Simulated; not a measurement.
## TiO and a variant

Base: a COD entry, its atoms then relaxed with PBE in this cell.

```
CELL_PARAMETERS angstrom
4.67000 -2.07100 0.00000
4.67000 2.07100 0.00000
-1.76356 0.00000 5.58309
ATOMIC_POSITIONS crystal
Ti 0.00000 0.00000 0.50000
Ti 0.33842 0.33842 0.17404
Ti 0.66158 0.66158 0.82596
Ti 0.35138 0.35138 0.67511
Ti 0.64862 0.64862 0.32489
O 0.17160 0.17160 0.34450
O 0.82840 0.82840 0.65550
O 0.17298 0.17298 0.83130
O 0.82702 0.82702 0.16870
O 0.50000 0.50000 0.00000
```

Atoms are numbered from 1 in the order listed; like atoms form one site, named after its first atom.

The numbers come from a DFT calculation (PBE, plane waves and PAW, scalar-relativistic, collinear spin, 420 eV cutoff, Γ-centred 10×10×7 k-points, Fermi–Dirac smearing 0.05 eV). Start moments as typed (μB): 2 on each Ti, none on the rest.

Gradients in 10²¹ V/m²:

```json
{"site": "Ti1", "atoms": "1", "V_zz base": "-6.99", "η base": "0.45", "V_zz variant": "-6.73", "η variant": "0.39"}
{"site": "Ti2", "atoms": "2, 3", "V_zz base": "-2.37", "η base": "0.17", "V_zz variant": "-2.64", "η variant": "0.03"}
{"site": "Ti4", "atoms": "4, 5", "V_zz base": "-3.48", "η base": "0.33", "V_zz variant": "-3.22", "η variant": "0.55"}
{"site": "O6", "atoms": "6, 7", "V_zz base": "1.35", "η base": "0.52", "V_zz variant": "1.42", "η variant": "0.59"}
{"site": "O8", "atoms": "8, 9", "V_zz base": "0.89", "η base": "0.13", "V_zz variant": "0.71", "η variant": "0.20"}
{"site": "O10", "atoms": "10", "V_zz base": "-2.88", "η base": "0.44", "V_zz variant": "-2.86", "η variant": "0.52"}
```

**Question.** Which change was made?
A. z stretched by 3 %, ions relaxed
B. volume scaled by 0.98, ions relaxed
C. z compressed by 1 %, ions relaxed
D. volume scaled by 1.06, ions relaxed

**Answer.** C. The largest change of V_zz is on Ti2, from -2.37 to -2.64. The whole tensor moves most on Ti1, by 0.48 along its most changed direction. In per cent, |V_zz| changes by -8 to +12 on Ti, -1 on O (all sites that start above 2). Where |V_zz| stays above 0.1, η moves most on Ti4, from 0.33 to 0.55.

The run finds no gap above 0.1 eV (a metal, or nearly one), so the gradients can move by 10 % or more with the k-mesh. Semilocal functionals can leave a metal where correlation in the d or f shell opens a gap in the real compound, and that would change the values at and beside Ti. The start moments die out, and the run ends without spin.

Timing: 5 timed runs behind this (inputs of 10 atoms) took 99 s to 2.3 min of wall time each (median 1.9 min), on 4 threads of Intel Xeon 6975P-C (Granite Rapids). Launch command: `dft run input.yaml --threads 4 --pin off --max-ram 8192MiB --backend cpu --events-out ev --progress --plain --runs-dir out`. The hosts were shared, and the program was a development build.
